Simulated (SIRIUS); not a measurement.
MgS (Niningerite) in SIRIUS: the effect of target pressure

MgS (Niningerite):

```
S Mg
1.0
     0.00000    2.60165    2.60165
     2.60165    0.00000    2.60165
     2.60165    2.60165    0.00000
S Mg
1 1
Direct
  0.50000 0.50000 0.50000
  0.00000 0.00000 0.00000
```

Alike in all runs:

```yaml
Program: SIRIUS 7.10.0
Task: relaxation of cell and atoms
Functional: PBE
Potentials_or_basis: PseudoDojo 0.4.1 PBE standard (scalar relativistic)
Cutoff: 1152 eV
Density_cutoff: 4606 eV
k_mesh: 4 × 4 × 4
Occupations: fermi-dirac, width 0.05 eV
Spin: no spin polarisation
```

Each run relaxes the cell or the atoms first.

Problem. One run gave: relaxed volume 16.13 Å³/atom; gap on the mesh 2.94 eV. Which target pressure did it use?
A. 10 GPa
B. 0 GPa
C. 30 GPa
D. 5 GPa
E. 20 GPa

Solution. A.

```tsv
target pressure	relaxed volume (Å³/atom)	gap on the mesh (eV)
0 GPa	17.97	2.72
5 GPa	16.91	2.85
10 GPa	16.13	2.94
20 GPa	14.93	3.09
30 GPa	14.05	3.20
```

Caveats: all runs use coarse meshes; the volume moved by over 15 % (some runs).

A k mesh can miss the band edges.

Timing: 5 timed runs behind this (PBE cell relaxation; inputs of 2 atoms) took 31 to 49 s of wall time each (median 41 s), on one thread of Arm Neoverse V2. The hosts were shared with other jobs, which can slow a run.
